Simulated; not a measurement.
**GaN: Mn on a Ga site**

These are results of DFT PBE, scalar-relativistic, plane waves, PAW, not measurements. Run with 420 eV cutoff, 2×2×2 k-mesh, shifted by half a step, Gaussian smearing of 0.01 eV, collinear spin.

Host crystal, relaxed:

```xyz
4
Lattice="3.2184 0.0000 0.0000 -1.6092 2.7872 0.0000 0.0000 0.0000 5.2432" Properties=species:S:1:pos:R:3 pbc="T T T"
Ga    1.6092    0.9291    2.6170
Ga    0.0000    1.8581    5.2386
N     1.6092    0.9291    4.5923
N     0.0000    1.8581    1.9707
```

Supercell of 36 atoms, rows in host cell vectors: -1 -2 -1; -1 1 -1; 2 1 -1. Atoms relax at the host's cell from a start displaced at random by 0.06 Å near the defect, so other minima may exist. The cell is small, so energies carry finite-size errors of tenths of an eV. The host's Kohn–Sham gap is 1.71 eV. Atoms are taken from and returned to the elements' standard states. Charged cells are corrected for image charges with the computed static dielectric tensor (mean 10.9) and aligned with the host's potential at far atoms (alignment terms reach 0.10 eV). No band-filling term is added, and the Fermi level counts from the host's valence band top.

Defect: Mn on a Ga site at (0.667, 0.333, 0.499) of the host cell.

(1) What is the formation energy of the neutral defect?

(2) Does the neutral defect carry a moment, and how do its surroundings relax?

(3) Charges 0, -1 were computed. Which is stable where in the gap?

## Answers

(1) 1.72 eV.

(2) It changes the cell's moment by 4.00 μB. The nearest neighbours before are 3 N at 1.97 Å, 1 N at 1.98 Å; after relaxation the atoms near the site are 1 N at 1.96 Å, 2 N at 1.98 Å, 1 N at 2.01 Å; the largest move is 0.04 Å.

(3) Among the charges computed the stable one is 0 at the valence band top, changing to -1 at 1.53 eV. In charge 0 the cell has partly filled bands: a level of the defect may be part filled, the carrier may sit in the host's bands, or levels may cross between the k points, so transitions that involve it are doubtful. Levels between neighbouring charges: (0/-1) 1.53 eV.

Cost: 3 runs of about 29 core-minutes in all, on AMD EPYC (Zen 3) (shared hosts).